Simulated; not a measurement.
# LaS2 (P1): convergence with k mesh

Aim: find how far k mesh must go before the results for LaS2 settle, at PBEsol. This setting moves, with any that are tied to it; all else stays.

All numbers are computed with an electronic-structure code; they aren't measurements. Logs are shortened: lines on timing, memory, paths and dates and some standing lists are left out, and cuts for length are marked.

## 1. The cell of the first run

The typed cell holds 6 atoms: a = 4.046 Å, b = 4.046 Å, c = 8.318 Å, α = 90.00°, β = 90.00°, γ = 90.00°.

The cell comes from a database or a generator and needn't be the stable form of this composition.

The cell isn't the ideal one: atoms moved at random, drawn with an rms of 0.05 Å.

## 2. With k mesh 2 × 2 × 1

The input, input.yaml:

```yaml
crystal:
  lattice:
    - [4.046343, 0.0, 0.0]
    - [0.0, 4.046343, 0.0]
    - [0.0, 0.0, 8.317678]
  atoms:
    - { symbol: La, position: [0.504101, 0.000985, 0.272186] }
    - { symbol: La, position: [0.002395, 0.490108, 0.728238] }
    - { symbol: S, position: [0.496631, 0.505841, -0.003236] }
    - { symbol: S, position: [-0.017134, -0.003756, -0.000339] }
    - { symbol: S, position: [0.496514, 0.004799, 0.637596] }
    - { symbol: S, position: [0.006774, 0.506398, 0.364298] }
hamiltonian:
  xc: pbesol
  pseudopotentials: { kind: paw }
kpoints:
  mp_grid: { grid: [2, 2, 1] }
scf:
  occupations: { method: fermi_dirac, width: 0.1 }
output:
  forces: true
  stress: true
  eigenvalues: true
```

Potentials or basis: built-in PAW.

Run with:

```sh
$ dft run input.yaml --threads 2 --pin off --max-ram 5632MiB --backend cpu --events-out ev --progress --plain --runs-dir out
```

What it wrote:

```text
Warning: RAYON_NUM_THREADS=2 ignored (pool sized by the plan → 2); use --threads N
Engine: dft, aarch64-unknown-linux-gnu
Pseudopotentials: kind: paw
Pseudopotential: La, paw, valence charge 11, recommended cutoff 420 eV (normal), La.paw
Pseudopotential: S, paw, valence charge 6, recommended cutoff 420 eV (normal), S.paw
Functional definition: PBEsol
  exchange = pbesol_x
  correlation = pbesol_c
Crystal: 6 atoms, lattice volume = 136.184 Å³
Basis set: ecut = 420 eV, 2699 PW (Γ), exchange–correlation on 60×60×120 points (8 copies of the dense FFT grid, shifted against one another)
Bands: 29, of which v1, the nominal top of the filled ones, is band 23 counted from 1 (22 counted from 0)
Symmetry: 1 space group operations
Space group: P1 (ITA 1), of the structure as read, at distance tolerance 5.1e-5 Å
k-points: 4
Non-local potential: La, projectors of the file, l = 0: 3, l = 1: 2, l = 2: 2, l = 3: 3
Non-local potential: S, projectors of the file, l = 0: 2, l = 1: 2, l = 2: 2
PAW form: soft (Blöchl's): semilocal exchange-correlation on the pseudo side does not see the compensation charge
PAW frozen core: La, regenerated for the run's functional, and the local potential with it (the file was generated under x = pbe(κ = 0.804, μ = 0.2195149727645171), c = pbe(β = 0.06672455060314922))
PAW frozen core: S, regenerated for the run's functional, and the local potential with it (the file was generated under x = pbe(κ = 0.804, μ = 0.2195149727645171), c = pbe(β = 0.06672455060314922))
PAW one-centre angular grid: La, 590 points (default); XC on 64 Gauss nodes
PAW one-centre angular grid: S, 110 points (default); XC on 64 Gauss nodes
Initial density: superposition of atomic densities (neutral atoms: chi_scale 0, normalization atom), corrected by the library's trained network
Initial wavefunctions: pseudopotential atomic-orbital guess
Functional: x = pbesol(κ = 0.804, μ = 0.12345679012345678), c = pbesol(β = 0.046)
SCF iter   1: F=—  HF=-15873.901675 eV  |F-HF|=—  |Δ(HF+E_count)|=         —  Δρ=6.17e-3  dr2=5.64e-2  ethr=1.77e-3  ⟨swp⟩=6.0  Hψ=523  notcnv=0
preconditioner: auto → Resta (q_TF=auto, 2.277 Å⁻¹)  ε∞=5.0  [insulator: Δε(μ)=0.666 eV  Ē_g=10.299 eV  σ=0.100 eV  W_gap=0.93  n_scr=30 (ndim 8)  ℏωp=20.6 eV  f_vac=0.000  D(μ)=0.34/eV (n_scr^D=0)  ε∞_Penn≈5.0]
SCF iter   2: F=—  HF=-15873.889132 eV  |F-HF|=—  |Δ(HF+E_count)|=   1.25e-2  Δρ=2.91e-3  dr2=9.74e-3  ethr=1.23e-4  ⟨swp⟩=2.2  Hψ=202  notcnv=0
SCF iter   3: F=—  HF=-15873.889356 eV  |F-HF|=—  |Δ(HF+E_count)|=   2.24e-4  Δρ=7.95e-4  dr2=8.39e-4  ethr=2.12e-5  ⟨swp⟩=2.5  Hψ=221  notcnv=0
SCF iter   4: F=—  HF=-15873.889478 eV  |F-HF|=—  |Δ(HF+E_count)|=   1.22e-4  Δρ=1.55e-4  dr2=4.37e-5  ethr=1.82e-6  ⟨swp⟩=2.8  Hψ=200  notcnv=0
SCF iter   5: F=—  HF=-15873.889523 eV  |F-HF|=—  |Δ(HF+E_count)|=   4.51e-5  Δρ=4.16e-5  dr2=3.85e-6  ethr=9.49e-8  ⟨swp⟩=2.0  Hψ=156  notcnv=0
SCF iter   6: F=—  HF=-15873.889524 eV  |F-HF|=—  |Δ(HF+E_count)|=   3.73e-7  Δρ=1.36e-5  dr2=3.19e-7  ethr=8.36e-9  ⟨swp⟩=2.0  Hψ=165  notcnv=0
SCF iter   7: F=-15873.889524 eV  HF=-15873.889524 eV  |F-HF|=2.19e-8  |Δ(HF+E_count)|=   1.30e-7  Δρ=3.94e-6  dr2=3.75e-8  ethr=2.17e-10  ⟨swp⟩=9.8  Hψ=550  notcnv=0
SCF 1 converged in 7 iterations: F = -15873.889524 eV  dr2 = 3.75e-8
SCF converged after 7 iterations
Free energy (F): -15873.889524 eV
Harris-Foulkes:  -15873.889524 eV  (|F-HF|=2.19e-8)
Internal energy: -15873.877570 eV  (E = F + TS)
E sigma→0 (E₀):  -15873.883547 eV
Entropy (-TS):   -0.011953 eV (-1.992 meV/atom)
Fermi energy:    9.328626 eV
--- Per-component energies (eV) ---
  E_band       = -40.584334
  E_kinetic    = 804.797254
  E_local      = -934.378836  (includes V_loc(G=0)·N_el)
  E_nonlocal   = 310.669375
  E_hartree    = 287.030867
  E_xc         = -661.099233
  E_vxc        = -643.923339  (∫ρ·V_xc dr)
  E_paw        = -12995.334107  (= ΣΔE_a)
  E_vpaw       = -151.810654  (= ΣTr[D̂ρ^β])
  E_aug_tail   = 0.000006  (compensation charges beyond the density's cutoff)
  E_ewald      = -2686.149712
  E_core_change = 0.586816  (= ΣΔE_core)
  E_smearing   = -0.011953  (= −TS)
  E_closure    = 0.000000  (closes the sum)
  Σ components = -15873.889524   (vs F -15873.889524, Δ=0.00e0)
--- Forces (eV/Å), atoms counted from 1 ---
  atom   1  La    -0.15929556     0.07409678    -0.12552306
  atom   2  La    -0.05767931     0.14662293     0.04059848
  atom   3  S     -0.12455276    -0.16115323     0.24678383
  atom   4  S      0.34342392     0.10110869    -0.05437221
  atom   5  S      0.02581505    -0.07673813    -0.06989908
  atom   6  S     -0.02771159    -0.08394778    -0.03759478
  max |Σ_I F_I| component: 1.08e-5 eV/Å
--- Stress (GPa, compression-positive) ---
       -5.787069      -0.028784      -0.133816
       -0.028784      -5.942113      -0.038400
       -0.133816      -0.038401      -2.834403
  P = ⅓ Tr σ = -4.8545 GPa (-48.545 kbar)
--- Band table (eV) ---
  k-point 0: bands = ["-22.7046", "-22.6375", "-7.1020", "-6.4182", "-6.3038", "-6.3015", "-6.2342", "-6.2311", "-4.1492", "-2.2445", "-2.1510", "-1.2818", "5.1879", "5.2030", "5.2727", "6.1495", "6.9686", "7.3472", "7.3514", "8.1548", "8.1667", "8.9630", "9.6969", "10.0935", "10.1798", "11.2822", "11.6199", "11.8342", "11.9015"]
  k-point 1: bands = ["-22.6713", "-22.6051", "-7.0501", "-7.0145", "-6.5950", "-6.5583", "-6.2228", "-6.1670", "-2.9556", "-2.7832", "-1.6574", "-1.6235", "5.1549", "5.1934", "6.4605", "6.5941", "6.9503", "6.9824", "7.0276", "7.0854", "7.2659", "7.3157", "7.7134", "7.7391", "11.7286", "11.7727", "11.8938", "11.9183", "11.9576"]
  k-point 2: bands = ["-22.6711", "-22.6048", "-7.0598", "-7.0267", "-6.5926", "-6.5484", "-6.2201", "-6.1642", "-2.9810", "-2.7604", "-1.6596", "-1.6213", "5.1711", "5.2223", "6.4475", "6.5933", "6.9568", "7.0140", "7.0370", "7.0899", "7.2113", "7.3039", "7.7051", "7.7626", "11.7284", "11.7729", "11.8920", "11.9196", "11.9608"]
  k-point 3: bands = ["-22.6411", "-22.5745", "-6.8245", "-6.8210", "-6.6577", "-6.6524", "-6.4399", "-6.3960", "-2.7305", "-2.7025", "-2.3224", "-2.2943", "4.0243", "4.0466", "6.2924", "6.2930", "6.5121", "6.5314", "7.0437", "7.0879", "7.9238", "7.9246", "10.9810", "11.0174", "11.6638", "11.6654", "11.9801", "11.9813", "11.9873"]
```

It took 1 s on 2 threads of Arm Neoverse V1, shared host; peak memory 0.36 GiB.

Results:

| Item | Value |
| --- | --- |
| Free energy | -15873.8895 eV |
| Pressure | -4.9 GPa |
| Largest force | 0.362 eV/Å |
| Band gap on the k mesh | none (metal or under the smearing width) |

## 3. With k mesh 3 × 3 × 2

input.yaml, as its differences from that of step 2:

```diff
@@ -16,3 +16,3 @@
 kpoints:
-  mp_grid: { grid: [2, 2, 1] }
+  mp_grid: { grid: [3, 3, 2] }
 scf:
```

Potentials or basis: built-in PAW.

Run with:

```sh
$ dft run input.yaml --threads 2 --pin off --max-ram 5632MiB --backend cpu --events-out ev --progress --plain --runs-dir out
```

Run time: 3 s. Hardware: 2 threads of Arm Neoverse V1, shared host; peak memory 0.34 GiB.

What came out:

| Quantity | Value |
| --- | --- |
| Free energy | -15873.0956 eV |
| Pressure | -3.3 GPa |
| Largest force | 0.329 eV/Å |
| Band gap on the k mesh | none (metal or under the smearing width) |

## 4. With k mesh 4 × 4 × 2

input.yaml, as its differences from that of step 3:

```diff
@@ -16,3 +16,3 @@
 kpoints:
-  mp_grid: { grid: [3, 3, 2] }
+  mp_grid: { grid: [4, 4, 2] }
 scf:
```

Run with:

```sh
$ dft run input.yaml --threads 2 --pin off --max-ram 5632MiB --backend cpu --events-out ev --progress --plain --runs-dir out
```

It took 4.6 s on 2 threads of Arm Neoverse V1, shared host; peak memory 0.36 GiB.

Results:

- Free energy: -15873.1178 eV
- Pressure: -3.3 GPa
- Largest force: 0.422 eV/Å
- Band gap on the k mesh: none (metal or under the smearing width)

## 5. With k mesh 5 × 5 × 3

input.yaml, as its differences from that of step 4:

```diff
@@ -16,3 +16,3 @@
 kpoints:
-  mp_grid: { grid: [4, 4, 2] }
+  mp_grid: { grid: [5, 5, 3] }
 scf:
```

Run with:

```sh
$ dft run input.yaml --threads 2 --pin off --max-ram 5632MiB --backend cpu --events-out ev --progress --plain --runs-dir out
```

It took 11 s on 2 threads of Arm Neoverse V1, shared host; peak memory 0.41 GiB.

What came out:

| Quantity | Value |
| --- | --- |
| Free energy | -15873.2010 eV |
| Pressure | -3.4 GPa |
| Largest force | 0.381 eV/Å |
| Band gap on the k mesh | none (metal or under the smearing width) |

## 6. With k mesh 6 × 6 × 3

input.yaml, as its differences from that of step 5:

```diff
@@ -16,3 +16,3 @@
 kpoints:
-  mp_grid: { grid: [5, 5, 3] }
+  mp_grid: { grid: [6, 6, 3] }
 scf:
```

Potentials or basis: built-in PAW.

Run with:

```sh
$ dft run input.yaml --threads 2 --pin off --max-ram 5632MiB --backend cpu --events-out ev --progress --plain --runs-dir out
```

Wall time 14 s (2 threads of Arm Neoverse V1, shared host); peak memory 0.45 GiB.

The run converged. Its results:

```
Free energy            : -15873.2087 eV
Pressure               : -3.4 GPa
Largest force          : 0.362 eV/Å
Band gap on the k mesh : none (metal or under the smearing width)
```

## 7. With k mesh 8 × 8 × 4

input.yaml, as its differences from that of step 6:

```diff
@@ -16,3 +16,3 @@
 kpoints:
-  mp_grid: { grid: [6, 6, 3] }
+  mp_grid: { grid: [8, 8, 4] }
 scf:
```

Run with:

```sh
$ dft run input.yaml --threads 2 --pin off --max-ram 5632MiB --backend cpu --events-out ev --progress --plain --runs-dir out
```

Run time: 36 s. Hardware: 2 threads of Arm Neoverse V1, shared host; peak memory 0.64 GiB.

Results (log left out):

- Free energy: -15873.2080 eV
- Pressure: -3.4 GPa
- Largest force: 0.384 eV/Å
- Band gap on the k mesh: none (metal or under the smearing width)

## 8. With k mesh 9 × 9 × 5

input.yaml, as its differences from that of step 7:

```diff
@@ -16,3 +16,3 @@
 kpoints:
-  mp_grid: { grid: [8, 8, 4] }
+  mp_grid: { grid: [9, 9, 5] }
 scf:
```

Run with:

```sh
$ dft run input.yaml --threads 2 --pin off --max-ram 5632MiB --backend cpu --events-out ev --progress --plain --runs-dir out
```

Run time: 55 s. Hardware: 2 threads of Arm Neoverse V1, shared host; peak memory 0.82 GiB.

The run converged. Its results:

* Free energy: -15873.2017 eV
* Pressure: -3.4 GPa
* Largest force: 0.370 eV/Å
* Band gap on the k mesh: none (metal or under the smearing width)

## 9. With k mesh 11 × 11 × 6

input.yaml, as its differences from that of step 8:

```diff
@@ -16,3 +16,3 @@
 kpoints:
-  mp_grid: { grid: [9, 9, 5] }
+  mp_grid: { grid: [11, 11, 6] }
 scf:
```

Potentials or basis: built-in PAW.

Run with:

```sh
$ dft run input.yaml --threads 2 --pin off --max-ram 5632MiB --backend cpu --events-out ev --progress --plain --runs-dir out
```

Run time: 99 s. Hardware: 2 threads of Arm Neoverse V1, shared host; peak memory 1.2 GiB.

It converged, with:

| Item | Value |
| --- | --- |
| Free energy | -15873.2024 eV |
| Pressure | -3.4 GPa |
| Largest force | 0.380 eV/Å |
| Band gap on the k mesh | none (metal or under the smearing width) |

## 10. Result

| k mesh | energy less the tightest run, at zero smearing (meV/atom) | pressure (GPa) | largest force (eV/Å) | SCF cycles | CPU time (s) | peak memory (GiB) |
| --- | --- | --- | --- | --- | --- | --- |
| 2 × 2 × 1 | -116.56 | -4.85 | 0.362 | 7 | 1.8 | 0.36 |
| 3 × 3 × 2 | 20.58 | -3.29 | 0.329 | 8 | 5.7 | 0.34 |
| 4 × 4 × 2 | 14.21 | -3.29 | 0.422 | 7 | 8.9 | 0.36 |
| 5 × 5 × 3 | 0.96 | -3.36 | 0.381 | 8 | 21 | 0.41 |
| 6 × 6 × 3 | -1.53 | -3.36 | 0.362 | 7 | 27 | 0.45 |
| 8 × 8 × 4 | -1.36 | -3.39 | 0.384 | 8 | 72 | 0.64 |
| 9 × 9 × 5 | 0.17 | -3.37 | 0.370 | 8 | 110 | 0.82 |
| 11 × 11 × 6 | 0.00 | -3.37 | 0.380 | 8 | 200 | 1.2 |

Against the tightest run, the energy stays within 1 meV/atom from 9 × 9 × 5 on; the pressure stays within 0.1 GPa from 3 × 3 × 2 on. Not settled before the last step: the largest force (to 0.005 eV/Å). Meshes of other sizes hit other points, so gaps and Fermi surfaces needn't settle smoothly. The tightest run that finished is the yardstick and may itself not be fully converged.

Caveats: the PAW data sets come from PBE, with cores solved anew for the run's functional, which leaves a small shift of forces and pressure.
